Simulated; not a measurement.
# SiO2: the cost of one run

Method: DFT PBE, scalar-relativistic, plane waves, PAW.

5 further runs of the same task are left out: 2 that didn't finish, 3 set aside as unsound or not needed. Runs told in other sessions of the task aren't counted.

### 1 The starting structure

The structure is trigonal, space group P3_121 (No. 152). The conventional cell has a = 5.020 Å, b = 5.020 Å, c = 5.509 Å, α = 90.00°, β = 90.00°, γ = 120.00°. Si (site symmetry 2) has 4 O at 1.63 Å in its first shell of neighbours. Around O (site symmetry 1) lie 2 Si at 1.63 Å.

As a file:

```xyz
18
Lattice="-5.0201 0.0000 0.0000 -2.5101 -4.3476 0.0000 0.0000 0.0000 11.0179" Properties=species:S:1:pos:R:3 pbc="T T T"
Si   -2.6280    0.0000    1.8363
Si   -2.6280    0.0000    7.3453
Si   -3.7062   -2.2759    3.6726
Si   -3.7062   -2.2759    9.1816
Si   -6.2162   -2.0717    5.5090
Si   -6.2162   -2.0717    0.0000
O    -6.0916   -3.2356    1.1318
O    -6.0916   -3.2356    6.6407
O    -4.1924   -3.6577    2.9681
O    -4.1924   -3.6577    8.4770
O    -4.7764   -1.8019    4.8044
O    -4.7764   -1.8019   10.3134
O    -2.2664   -2.5457    4.3772
O    -2.2664   -2.5457    9.8862
O    -3.5815   -1.1120    2.5409
O    -3.5815   -1.1120    8.0498
O    -1.6823   -0.6899    0.7046
O    -1.6823   -0.6899    6.2135
```

It is built from the cell relaxed beforehand with the same method (13.36 Å³/atom).

### 2 Zero of energy

The cell is repeated 2 times, 18 atoms in all. The reference gives a free energy of -10644.4444 eV, pressure 0.03 GPa, largest force 0.000 eV/Å and gap on the mesh 5.69 eV. It was computed beforehand with the settings of the runs below.

### 3 Next: sliding across a plane

The cut lies on the cell's a–b face, a (0 0 1) plane of area 21.83 Å², between layers 0.71 Å apart (Si below, O above); the cell is 11.0 Å thick. Vector c is tilted by f times 0·a + 1·b (length 5.020 Å) with the atoms' Cartesian places fixed: one unrelaxed fault per cell.

### 4 At f = 0.200

File input.yaml:

```yaml
crystal:
  lattice:
    - [-5.020140861, 0.0, 0.0]
    - [-2.5100704305, -4.3475695162, 0.0]
    - [-0.5020140861, -0.8695139032, 11.0179216942]
  atoms:
    - { symbol: Si, position: [0.5234851615, -0.1602733333, 0.8013666667] }
    - { symbol: Si, position: [0.5234851615, -0.0602733333, 0.3013666667] }
    - { symbol: Si, position: [0.4765148385, 0.3298784948, 0.9680333333] }
    - { symbol: Si, position: [0.4765148385, 0.4298784948, 0.4680333333] }
    - { symbol: Si, position: [1.0, 0.4495748385, 0.1347] }
    - { symbol: Si, position: [1.0, 0.3495748385, 0.6347] }
    - { symbol: O, position: [0.8413145012, 0.5967398816, 0.7374200325] }
    - { symbol: O, position: [0.8413145012, 0.6967398816, 0.2374200325] }
    - { symbol: O, position: [0.4144616106, 0.6604971614, 0.9040866991] }
    - { symbol: O, position: [0.4144616106, 0.7604971614, 0.4040866991] }
    - { symbol: O, position: [0.7442238881, 0.4003109375, 0.0707533658] }
    - { symbol: O, position: [0.7442238881, 0.3003109375, 0.5707533658] }
    - { symbol: O, position: [0.1586854988, 0.5791423959, 0.0319799675] }
    - { symbol: O, position: [0.1586854988, 0.4791423959, 0.5319799675] }
    - { symbol: O, position: [0.5855383894, 0.0827134517, 0.8653133009] }
    - { symbol: O, position: [0.5855383894, 0.1827134517, 0.3653133009] }
    - { symbol: O, position: [0.2557761119, 0.0189561719, 0.6986466342] }
    - { symbol: O, position: [0.2557761119, 0.1189561719, 0.1986466342] }
basis:
  ecutwfc: 420
kpoints:
  mp_grid: { grid: [5, 5, 2] }
hamiltonian:
  xc: pbe
scf:
  occupations: { method: gaussian, width: 0.05 }
output:
  forces: true
  stress: true
  eigenvalues: true
```

Run with:

```sh
$ dft run input.yaml --threads 2 --pin off --max-ram 5120MiB --backend cpu --events-out ev --progress --plain --runs-dir out
```

Q: Estimate wall time and peak memory on 2 threads of Intel Xeon 6975P-C (Granite Rapids), shared host.

About 10 s, with a peak of 0.65 GiB.
